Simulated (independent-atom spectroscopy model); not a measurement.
## Simulated characterisation of IrCl₃

Density 5.589 g/cm³ (from a cell in the Crystallography Open Database); formula mass 299 g/mol; mass fractions Ir 64.4 %, Cl 35.6 %.

**X-ray fluorescence.** Simulated primary fluorescence of a thick homogeneous sample (Sherman equation, xraylib cascade cross sections); no secondary enhancement or detector response. Only a fixed set of main lines is modelled (Kα, Kβ; from Sc Lℓ, Lη, Lα, Lβ1-4,6,15, Lγ1-3; from Gd Mα and Mβ, which are rough), and Siegbahn partners within 80 eV are merged at their weighted mean. Lines under 1 keV or 0.3 % are left out.

Conditions: 30 keV photons, incidence 90°, take-off 30° from the surface.

```csv
energy (keV),assignment,relative intensity,depth (μm)
1.979,"Ir Mα1,2",2.2,1.0
2.052,Ir Mβ,0.86,0.95
8.041,Ir Lℓ,3.5,5.3
9.167,"Ir Lα1,2",100.0,7.3
9.650,Ir Lη,1.8,8.3
10.510,Ir Lβ4,15.6,10
10.525,Ir Lβ6,1.6,10
10.708,Ir Lβ1,85.1,11
10.868,Ir Lβ3,20.1,11
10.919,"Ir Lβ2,15",27.6,11
12.513,Ir Lγ1,11.8,7.6
12.841,Ir Lγ2,2.4,6.2
12.924,Ir Lγ3,3.1,6.3
```

The depth is the 1/e sampling depth of each line in this geometry.

**Photoelectron survey.** Simulated without chemical shifts from Dirac-Slater cross sections, dipole angular factors and TPP-2M paths; analyser transmission is flat. The TPP-2M gap parameter is set to 0, which shortens the paths if the solid is an insulator. Listed are full shells bound by more than 14 eV, with kinetic energy above 150 eV and area above 1 % of the strongest (a doublet is listed only if both partners pass the cuts on binding and kinetic energy, and then whole if its stronger partner passes 1 %); Auger lines and the 2s levels of N, O and F are left out, and shallow levels are bands in real solids.

Conditions: photon energy 1486.7 eV, 54.7° between source and analyser.

Peaks as binding energy (eV) (assignment, relative intensity): 18.0 (Cl 3s, 5.9), 48.0 (Ir 5p3/2, 10.5), 60.8 (Ir 4f7/2, 81.2), 63.0 (Ir 5p1/2, 4.5), 63.8 (Ir 4f5/2, 63.8), 95.2 (Ir 5s, 4.6), 200.0 (Cl 2p3/2, 43.9), 202.0 (Cl 2p1/2, 22.5), 270.0 (Cl 2s, 47.9), 296.3 (Ir 4d5/2, 100.0), 311.9 (Ir 4d3/2, 68.1), 495.8 (Ir 4p3/2, 45.3), 577.8 (Ir 4p1/2, 16.1), 691.1 (Ir 4s, 13.0).

**X-ray optical constants.** Computed refractive index n = 1 − δ + iβ (Henke tables, independent atoms, no near-edge structure). The attenuation length counts photoabsorption alone, and no critical angle is given where β exceeds 0.3 δ.

```
hν (eV)          δ          β  attenuation length (μm)  critical angle (°)
  91.84  3.093e-02  1.119e-02                   0.0960                   –
    130  1.303e-02  4.932e-03                    0.154                   –
    248  4.020e-03  6.959e-03                   0.0572                   –
    277  4.274e-03  5.778e-03                   0.0616                   –
    304  4.191e-03  4.721e-03                   0.0687                   –
  392.4  3.333e-03  2.739e-03                   0.0918                   –
 1486.7  3.458e-04  6.172e-05                     1.08                1.51
   1740  2.430e-04  3.716e-05                     1.53                1.26
   1820  2.172e-04  3.207e-05                     1.69                1.19
 8047.8  1.496e-05  1.068e-06                     11.5               0.313
```

The total electron density is 1.44 per Å³.

**Electron-excited X-ray lines.** Calculated thin-foil intensities (RBEB ionisation, xraylib yields and rates) for an ideal detector. Only a fixed set of main lines is modelled (Kα, Kβ; from Sc Lℓ, Lη, Lα, Lβ1-4,6,15, Lγ1-3; from Gd Mα and Mβ, which are rough), and Siegbahn partners within 80 eV are merged at their weighted mean. Lines under 0.5 % are left out.

Conditions: 120 keV beam, spectrum up to 20 keV.

```tsv
energy (keV)	assignment	relative intensity
1.979	Ir Mα1,2	55.9
2.052	Ir Mβ	21.6
2.622	Cl Kα1,2	100.0
2.816	Cl Kβ1,3	8.1
8.041	Ir Lℓ	1.5
9.167	Ir Lα1,2	31.6
10.510	Ir Lβ4	2.0
10.708	Ir Lβ1	11.7
10.868	Ir Lβ3	2.4
10.919	Ir Lβ2,15	5.8
12.513	Ir Lγ1	2.3
12.924	Ir Lγ3	0.63
```
